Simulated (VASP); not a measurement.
Mg3Sb2:

```xyz
5
Lattice="4.5820 0.0000 0.0000 -2.2910 3.9681 0.0000 0.0000 0.0000 7.2440" Properties=species:S:1:pos:R:3 pbc="T T T"
Sb    2.2910    1.3227    5.5417
Sb    0.0000    2.6454    1.7023
Mg    0.0000    0.0000    0.0000
Mg    2.2910    1.3227    2.6803
Mg    0.0000    2.6454    4.5637
```

- Program: VASP 6.6.1
- Task: relaxation of cell and atoms
- Functional: PBE
- Potentials or basis: VASP PAW PBE potentials, release 54 (Sb, Mg)
- Cutoff: 600 eV
- k mesh: 7 × 7 × 4
- Occupations: fermi-dirac, width 0.05 eV
- Spin: no spin polarisation

At the start: pressure 1.0 GPa; volume 26.34 Å³/atom.

How do energy, volume and symmetry change on relaxing?

Over 6 steps the energy falls by 7.9 meV/atom and the volume is 26.63 Å³/atom (+1.1 %); space group P-3m1 (No. 164, to 0.05 Å).

The path:
```
step  energy change (eV)  largest force (eV/Å)  pressure (GPa)  volume (Å³)
   1              0.0000                0.4974            0.95       131.71
   2             -0.0266                0.2449           -0.25       134.72
   3             -0.0275                0.1931           -0.50       135.42
   4             -0.0349                0.1240           -0.24       134.32
   5             -0.0384                0.0357            0.10       132.95
   6             -0.0396                0.0087            0.00       133.13
```

Final structure:
```
Sb Mg
1.0
     4.59485    0.00000    0.00000
    -2.29742    3.97925    0.00000
     0.00000    0.00000    7.28129
Sb Mg
2 3
Direct
  0.66667 0.33333 0.77435
  0.33333 0.66667 0.22565
  0.00000 0.00000 0.00000
  0.66667 0.33333 0.36769
  0.33333 0.66667 0.63231
```

Run time: the PBE cell relaxation behind this (5 atoms in its input) needed 1.9 min on one MPI rank of Intel Xeon 6975P-C (Granite Rapids). Launch command: `mpirun -np 1 vasp_std > vasp.out`. The host was shared, so the time is rough.
